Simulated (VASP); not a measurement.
# Hf (Im-3m) in VASP: further runs, part 2 of 2

VASP 6.6.1. The steps go on from the part before.

## Step 4: Equation of state, PBE, 23.05 Å³/atom (volume scaled by 0.98)

Contents of INCAR:

```
SYSTEM = Hf
ALGO     = Normal         ! electronic algorithm
EDIFF    = 1E-7           ! SCF threshold, eV
ENCUT    = 520            ! plane-wave cutoff, eV
GGA      = PE             ! functional
ISIF     = 2              ! what is computed and relaxed
ISMEAR   = -1             ! smearing method
LASPH    = .True.         ! aspherical terms in the spheres
LCHARG   = .False.        ! write CHGCAR
LREAL    = .False.        ! projectors in reciprocal space
LWAVE    = .False.        ! write WAVECAR
NBANDS   = 11             ! bands
NELM     = 60             ! most SCF steps
PREC     = Accurate       ! precision mode
SIGMA    = 0.05           ! smearing width, eV
```

Contents of KPOINTS:

```
k-points
0
Gamma
  10 10 10
  0 0 0
```

Contents of POSCAR:

```
Hf
1.0
   -1.7928855410      1.7928855410      1.7928855410
    1.7928855410     -1.7928855410      1.7928855410
    1.7928855410      1.7928855410     -1.7928855410
Hf
1
Direct
    0.0000000000      0.0000000000      0.0000000000
```

Launch:

```console
$ cat potpaw_PBE.64/Hf_pv/POTCAR > POTCAR
$ mpirun -np 1 vasp_std > vasp.out
```

Wall time 9.6 s (1 thread of Intel Xeon Platinum 8488C (Sapphire Rapids), shared host); peak memory 0.14 GiB.

Results (log left out):

* Free energy: -9.7444 eV
* Pressure: -3.5 GPa
* Band gap on the k mesh: none (metal or under the smearing width)

## Step 5: Equation of state, PBE, 23.99 Å³/atom (volume scaled by 1.02)

Contents of INCAR:

```
SYSTEM = Hf
PREC = Accurate ; ENCUT = 520
EDIFF = 1E-7 ; ISMEAR = -1
SIGMA = 0.05 ; LREAL = .False.
LASPH = .True. ; NELM = 100
ALGO = Normal ; ISIF = 2
LWAVE = .False. ; LCHARG = .False.
GGA = PE ; NBANDS = 11
```

Contents of KPOINTS:

```
Automatic mesh
0
Gamma
  10 10 10
  0 0 0
```

Contents of POSCAR:

```
Hf
1.0
   -1.8169539908      1.8169539908      1.8169539908
    1.8169539908     -1.8169539908      1.8169539908
    1.8169539908      1.8169539908     -1.8169539908
Hf
1
Direct
    0.0000000000      0.0000000000      0.0000000000
```

Launch:

```console
$ cat potpaw_PBE.64/Hf_pv/POTCAR > POTCAR
$ mpirun -np 1 vasp_std > vasp.out
```

It took 12 s on 1 thread of Intel Xeon Platinum 8488C (Sapphire Rapids), shared host; peak memory 0.13 GiB.

Results (log left out):

```yaml
Free_energy: -9.7139 eV
Pressure: -6.9 GPa
Band_gap_on_the_k_mesh: none (metal or under the smearing width)
```

## Step 6: Equation of state, PBE, 24.46 Å³/atom (volume scaled by 1.04)

Contents of INCAR:

```
PREC = Accurate ; ENCUT = 520
EDIFF = 1E-7 ; ISMEAR = -1
SIGMA = 0.05 ; LREAL = False
LASPH = True ; NELM = 80
ALGO = Normal ; ISIF = 2
LWAVE = False ; LCHARG = False
GGA = PE ; NBANDS = 11
```

Contents of KPOINTS:

```
regular mesh
0
Gamma
  10 10 10
```

Contents of POSCAR:

```
Hf
1.0
   -1.8287527239      1.8287527239      1.8287527239
    1.8287527239     -1.8287527239      1.8287527239
    1.8287527239      1.8287527239     -1.8287527239
Hf
1
Direct
    0.0000000000      0.0000000000      0.0000000000
```

Potentials or basis: VASP PAW PBE potentials, release 64 (Hf_pv).

Launch:

```console
$ cat potpaw_PBE.64/Hf_pv/POTCAR > POTCAR
$ mpirun -np 1 vasp_std > vasp.out
```

It took 8 s on 1 thread of Intel Xeon Platinum 8488C (Sapphire Rapids), shared host; peak memory 0.14 GiB.

The run converged. Its results:

* Free energy: -9.6916 eV
* Pressure: -8.3 GPa
* Band gap on the k mesh: none (metal or under the smearing width)

## Step 7: Equation of state, PBE, 24.93 Å³/atom (volume scaled by 1.06)

Contents of INCAR:

```
SYSTEM = Hf
ALGO = Normal ; EDIFF = 1E-7
ENCUT = 520 ; GGA = PE
ISIF = 2 ; ISMEAR = -1
LASPH = .TRUE. ; LCHARG = .FALSE.
LREAL = .FALSE. ; LWAVE = .FALSE.
NBANDS = 11 ; NELM = 80
PREC = Accurate ; SIGMA = 0.05
```

Contents of KPOINTS:

```
k-points
0
G
  10 10 10
  0 0 0
```

Contents of POSCAR:

```
Hf
1.0
   -1.8404011445      1.8404011445      1.8404011445
    1.8404011445     -1.8404011445      1.8404011445
    1.8404011445      1.8404011445     -1.8404011445
Hf
1
Direct
    0.0000000000      0.0000000000      0.0000000000
```

Launch:

```console
$ cat potpaw_PBE.64/Hf_pv/POTCAR > POTCAR
$ mpirun -np 1 vasp_std > vasp.out
```

Run time: 8.1 s. Hardware: 1 thread of Intel Xeon Platinum 8488C (Sapphire Rapids), shared host; peak memory 0.14 GiB.

It converged, with:

* Free energy: -9.6653 eV
* Pressure: -9.6 GPa
* Band gap on the k mesh: none (metal or under the smearing width)

## Step 8: Equation of state, PBE

Potentials or basis: VASP PAW PBE potentials, release 64 (Hf_pv).

This step only gathers the single runs of the series.

What came out:

```yaml
Equilibrium_volume: 22.25 Å³/atom
Bulk_modulus: 104 GPa
Pressure_derivative_of_the_bulk_modulus: 3.7
```

Energy against volume, from the lowest point:
```
volume (Å³/atom)  energy (meV/atom)
          22.112               0.00
          22.582               1.31
          23.052               8.63
          23.523              21.42
          23.993              39.16
          24.464              61.40
          24.934              87.70
```

## Step 9: Equation of state, PBEsol, 22.11 Å³/atom (volume scaled by 0.94)

Contents of INCAR:

```
SYSTEM = Hf
PREC = Accurate
ENCUT = 520
EDIFF = 1E-7
ISMEAR = -1
SIGMA = 0.05
LREAL = .False.
LASPH = .True.
NELM = 60
ALGO = Normal
ISIF = 2
LWAVE = .False.
LCHARG = .False.
GGA = PS
NBANDS = 11
```

Contents of KPOINTS:

```
Automatic mesh
0
Gamma
  10 10 10
  0 0 0
```

Contents of POSCAR:

```
Hf
1.0
   -1.7681529262      1.7681529262      1.7681529262
    1.7681529262     -1.7681529262      1.7681529262
    1.7681529262      1.7681529262     -1.7681529262
Hf
1
Direct
    0.0000000000      0.0000000000      0.0000000000
```

Potentials or basis: VASP PAW PBE potentials, release 64 (Hf_pv).

Launch:

```console
$ cat potpaw_PBE.64/Hf_pv/POTCAR > POTCAR
$ mpirun -np 1 vasp_std > vasp.out
```

Wall time 3.7 s (1 thread of Intel Xeon 6975P-C (Granite Rapids), shared host); peak memory 0.14 GiB.

It converged, with:

```yaml
Free_energy: -10.3317 eV
Pressure: -4.0 GPa
Band_gap_on_the_k_mesh: none (metal or under the smearing width)
```

Caveat: the PAW data sets were made with another functional, which shifts forces and pressure a little.

## Step 10: Equation of state, PBEsol, 22.58 Å³/atom (volume scaled by 0.96)

INCAR is that of step 9.

KPOINTS is that of step 9.

Contents of POSCAR:

```
Hf
1.0
   -1.7806051177      1.7806051177      1.7806051177
    1.7806051177     -1.7806051177      1.7806051177
    1.7806051177      1.7806051177     -1.7806051177
Hf
1
Direct
    0.0000000000      0.0000000000      0.0000000000
```

Launch:

```console
$ cat potpaw_PBE.64/Hf_pv/POTCAR > POTCAR
$ mpirun -np 1 vasp_std > vasp.out
```

Wall time 3.6 s (1 thread of Intel Xeon 6975P-C (Granite Rapids), shared host); peak memory 0.14 GiB.

The run converged. Its results:

```
Free energy            : -10.3172 eV
Pressure               : -5.9 GPa
Band gap on the k mesh : none (metal or under the smearing width)
```

Caveat: the PAW data sets were made with another functional, which shifts forces and pressure a little.

## Step 11: Equation of state, PBEsol, 23.05 Å³/atom (volume scaled by 0.98)

INCAR is that of step 10.

KPOINTS is that of step 10.

Contents of POSCAR:

```
Hf
1.0
   -1.7928855410      1.7928855410      1.7928855410
    1.7928855410     -1.7928855410      1.7928855410
    1.7928855410      1.7928855410     -1.7928855410
Hf
1
Direct
    0.0000000000      0.0000000000      0.0000000000
```

Launch:

```console
$ cat potpaw_PBE.64/Hf_pv/POTCAR > POTCAR
$ mpirun -np 1 vasp_std > vasp.out
```

It took 3.7 s on 1 thread of Intel Xeon 6975P-C (Granite Rapids), shared host; peak memory 0.14 GiB.

It converged, with:

```yaml
Free_energy: -10.2971 eV
Pressure: -7.7 GPa
Band_gap_on_the_k_mesh: none (metal or under the smearing width)
```

Caveat: the PAW data sets were made with another functional, which shifts forces and pressure a little.

## Step 12: Equation of state, PBEsol, 23.99 Å³/atom (volume scaled by 1.02)

INCAR is that of step 11.

KPOINTS is that of step 11.

Contents of POSCAR:

```
Hf
1.0
   -1.8169539908      1.8169539908      1.8169539908
    1.8169539908     -1.8169539908      1.8169539908
    1.8169539908      1.8169539908     -1.8169539908
Hf
1
Direct
    0.0000000000      0.0000000000      0.0000000000
```

Potentials or basis: VASP PAW PBE potentials, release 64 (Hf_pv).

Launch:

```console
$ cat potpaw_PBE.64/Hf_pv/POTCAR > POTCAR
$ mpirun -np 1 vasp_std > vasp.out
```

It took 3.7 s on 1 thread of Intel Xeon 6975P-C (Granite Rapids), shared host; peak memory 0.14 GiB.

The run converged. Its results:

```
Free energy            : -10.2427 eV
Pressure               : -10.8 GPa
Band gap on the k mesh : none (metal or under the smearing width)
```

Caveat: the PAW data sets were made with another functional, which shifts forces and pressure a little.

## Step 13: Equation of state, PBEsol, 24.46 Å³/atom (volume scaled by 1.04)

INCAR is that of step 12.

KPOINTS is that of step 12.

Contents of POSCAR:

```
Hf
1.0
   -1.8287527239      1.8287527239      1.8287527239
    1.8287527239     -1.8287527239      1.8287527239
    1.8287527239      1.8287527239     -1.8287527239
Hf
1
Direct
    0.0000000000      0.0000000000      0.0000000000
```

Launch:

```console
$ cat potpaw_PBE.64/Hf_pv/POTCAR > POTCAR
$ mpirun -np 1 vasp_std > vasp.out
```

Wall time 3.7 s (1 thread of Intel Xeon 6975P-C (Granite Rapids), shared host); peak memory 0.14 GiB.

Results (log left out):

| Item | Value |
| --- | --- |
| Free energy | -10.2092 eV |
| Pressure | -12.1 GPa |
| Band gap on the k mesh | none (metal or under the smearing width) |

Caveat: the PAW data sets were made with another functional, which shifts forces and pressure a little.

## Step 14: Equation of state, PBEsol, 24.93 Å³/atom (volume scaled by 1.06)

INCAR is that of step 13.

KPOINTS is that of step 13.

Contents of POSCAR:

```
Hf
1.0
   -1.8404011445      1.8404011445      1.8404011445
    1.8404011445     -1.8404011445      1.8404011445
    1.8404011445      1.8404011445     -1.8404011445
Hf
1
Direct
    0.0000000000      0.0000000000      0.0000000000
```

Launch:

```console
$ cat potpaw_PBE.64/Hf_pv/POTCAR > POTCAR
$ mpirun -np 1 vasp_std > vasp.out
```

Run time: 3.7 s. Hardware: 1 thread of Intel Xeon 6975P-C (Granite Rapids), shared host; peak memory 0.14 GiB.

It converged, with:

```
Free energy            : -10.1720 eV
Pressure               : -13.2 GPa
Band gap on the k mesh : none (metal or under the smearing width)
```

Caveat: the PAW data sets were made with another functional, which shifts forces and pressure a little.

## Step 15: Equation of state, PBEsol

Potentials or basis: VASP PAW PBE potentials, release 64 (Hf_pv).

No new run: the results of the series are fitted here.

Results:

- Equilibrium volume: 21.28 Å³/atom (rough: see the caveat)
- Bulk modulus: 112 GPa (rough)

Energy against volume, from the lowest point:
| volume (Å³/atom) | energy (meV/atom) |
| --- | --- |
| 22.112 | 0.00 |
| 22.582 | 14.59 |
| 23.052 | 34.63 |
| 23.523 | 59.62 |
| 23.993 | 89.09 |
| 24.464 | 122.58 |
| 24.934 | 159.71 |

Caveat: the minimum lies near or beyond the end of the volumes run; the PAW data sets were made with another functional, which shifts forces and pressure a little.
